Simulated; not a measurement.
TaNi3:

```
Ta Ni
1.0
    -1.81350    1.81350    3.72750
     1.81350   -1.81350    3.72750
     1.81350    1.81350   -3.72750
Ta Ni
1 3
Direct
  0.00000 0.00000 0.00000
  0.50000 0.50000 0.00000
  0.25000 0.75000 0.50000
  0.75000 0.25000 0.50000
```

Base run:

```yaml
Program: an electronic-structure code
Functional: PBEsol
Potentials_or_basis: all-electron LAPW, inner shells corrected to Dirac's equation
Cutoff: 293 eV
Density_cutoff: 1171 eV
Basis_error_allowed: 0.002 eV/atom
k_mesh: 10 × 10 × 10
Occupations: fermi-dirac, width 0.05 eV
Spin: collinear spin, ferromagnetic start
Starting_moments: "[0.0, 1.0, 1.0, 1.0] μB"
```

Its results: pressure -6.7 GPa; net moment 0.00 μB per cell.

The run is repeated on the same cell with these changes: potentials or basis from all-electron LAPW, inner shells corrected to Dirac's equation to all-electron LAPW, non-relativistic. What comes out?

Pressure 1.1 GPa; net moment 0.00 μB per cell.

Caveats: relativity is left out, which matters for the heavier elements (some runs).

Not every run made on this cell is shown here.

Timing: of two timed runs behind this (PBEsol band structure; inputs of 4 atoms), the shorter took 3 min of wall time and the longer 3.3 min, on 4 threads of Intel Xeon at 2.5 GHz (Skylake/Cascade Lake). The hosts were shared with other jobs. The program was a development build.
